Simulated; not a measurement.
**YbMg2Bi2 (P-3m1): a single-point run**

Wanted: a converged single-point run for YbMg2Bi2 (P-3m1), and a check of what comes out. The structure is shown as the input types it.

Program: an electronic-structure code. Level of theory: DFT r2SCAN, scalar-relativistic, plane waves, PAW. These are calculated values, not measurements.

1 further run of the same task is left out (it didn't finish). Runs told in other sessions of the task aren't counted.

**1. The starting structure**

The structure is trigonal, space group P-3m1 (No. 164). Conventional cell: a = 4.741 Å, b = 4.741 Å, c = 7.620 Å, α = 90.00°, β = 90.00°, γ = 120.00°. Yb (site symmetry -3m) has 6 Bi at 3.29 Å in its first shell of neighbours. Mg (site symmetry 3m) is surrounded by 4 Bi at 2.91 to 2.98 Å. Bi (site symmetry 3m) is surrounded by 4 Mg at 2.91 to 2.98 Å and 3 Yb at 3.29 Å.

As a file:

```
Yb Mg Bi
1.0
     4.74109    0.00000    0.00000
    -2.37055    4.10591    0.00000
     0.00000    0.00000    7.62010
Yb Mg Bi
1 2 2
Direct
  0.00000 0.00000 0.00000
  0.66667 0.33333 0.63021
  0.33333 0.66667 0.36979
  0.66667 0.33333 0.23923
  0.33333 0.66667 0.76077
```

**2. Running it**

input.yaml reads:

```yaml
crystal:
  lattice:
    - [4.741093117522, 2.886731715525e-11, 0.0]
    - [-2.370546558786, 4.105907081467, 0.0]
    - [0.0, 0.0, 7.6200995383]
  atoms:
    - { symbol: Yb, position: [0.0, 0.0, 0.0] }
    - { symbol: Mg, position: [0.6666666666667, 0.3333333333333, 0.630214446] }
    - { symbol: Mg, position: [0.3333333333333, 0.6666666666667, 0.369785554] }
    - { symbol: Bi, position: [0.6666666666667, 0.3333333333333, 0.2392321594] }
    - { symbol: Bi, position: [0.3333333333333, 0.6666666666667, 0.7607678406] }
basis:
  ecutwfc: 500
  ecutrho_ratio: 4
kpoints:
  mp_grid: { grid: [8, 8, 4] }
hamiltonian:
  xc: r2scan
scf:
  occupations: { method: gaussian, width: 0.05 }
  mixing: { algorithm: anderson, beta: 0.005, ndim: 1 }
  max_iter: 60
output:
  forces: true
  stress: true
```

On the command line:

```sh
> dft run input.yaml --threads 4 --pin off --max-ram 7168MiB --backend cpu --events-out ev --progress --plain --runs-dir out
```

**Question.** How will this run end, and is anything wrong with its input?

The run converged and reported no error. That alone doesn't make the input a sound one.

The suspect setting: scf.mixing.algorithm is anderson; scf.mixing.beta is 0.005; scf.mixing.ndim is 1. What could go wrong: mixing too weak. The residual crept for many cycles and then fell at once, which so weak a step can't do by itself: the program changed its mixing. Several mixing settings were changed at once, so this run can't tell how much each is to blame.

To check: delete scf.mixing.algorithm, scf.mixing.beta and scf.mixing.ndim (the default then holds).

Of two timed runs behind this (inputs of 5 atoms), the shorter took 20 s of wall time and the longer 22 s, on 4 threads of AMD EPYC 9R45 (Zen 5). For example: r2SCAN single point, 20 s. The hosts were shared, so the times are rough. The program was a development build.
